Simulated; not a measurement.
Crystal: EuAl2Ge2.

```
Eu Ge Al
1.0
     4.21400    0.00000    0.00000
    -2.10700    3.64943    0.00000
     0.00000    0.00000    7.32000
Eu Ge Al
1 2 2
Direct
  0.00000 0.00000 0.00000
  0.66667 0.33333 0.73160
  0.33333 0.66667 0.26840
  0.66667 0.33333 0.36170
  0.33333 0.66667 0.63830
```

Base run:

```yaml
Program: an electronic-structure code
Functional: PBEsol
Potentials_or_basis: built-in PAW
Cutoff: "420 eV (not typed: the program's choice for these potentials)"
k_mesh: 7 × 7 × 4
Occupations: fermi-dirac, width 0.05 eV
Spin: collinear spin, ferromagnetic start
Starting_moments: "[7.0, 0.0, 0.0, 0.0, 0.0] μB"
```

Its results: band gap on the k mesh none (metal or under the smearing width); pressure -2.4 GPa; net moment 6.87 μB per cell; site moments Eu +6.72; Ge -0.03; Al -0.01 μB; largest force 0.307 eV/Å.

**Question.** The run is repeated on the same cell with these changes: functional from PBEsol to LDA. What comes out?

**Answer.** Band gap on the k mesh none (metal or under the smearing width); pressure -4.3 GPa; net moment 6.86 μB per cell; site moments Eu +6.72; Ge -0.02; Al -0.01 μB; largest force 0.265 eV/Å.

LDA binds more tightly than PBEsol, so the same cell stands under less pressure.

Caveats: spin-orbit coupling is left out, which moves the levels of the heavy elements; without U or exact exchange the f levels are misplaced, which can close gaps and shift moments and volumes; the PAW data sets come from PBE, with cores solved anew for the run's functional, which leaves a small shift of forces and pressure.

Wall time of the runs with 5 atoms in the input: LDA band structure, 15 s on 2 threads of Intel Xeon 6975P-C (Granite Rapids); PBEsol band structure, 29 s on 2 threads of Intel Xeon Platinum 8259CL (Skylake/Cascade Lake). Launch command: `dft run input.yaml --threads 2 --pin off --max-ram 5632MiB --backend cpu --events-out ev --progress --plain --runs-dir out`. This isn't a like-for-like benchmark. The hosts were shared, and the program was a development build.
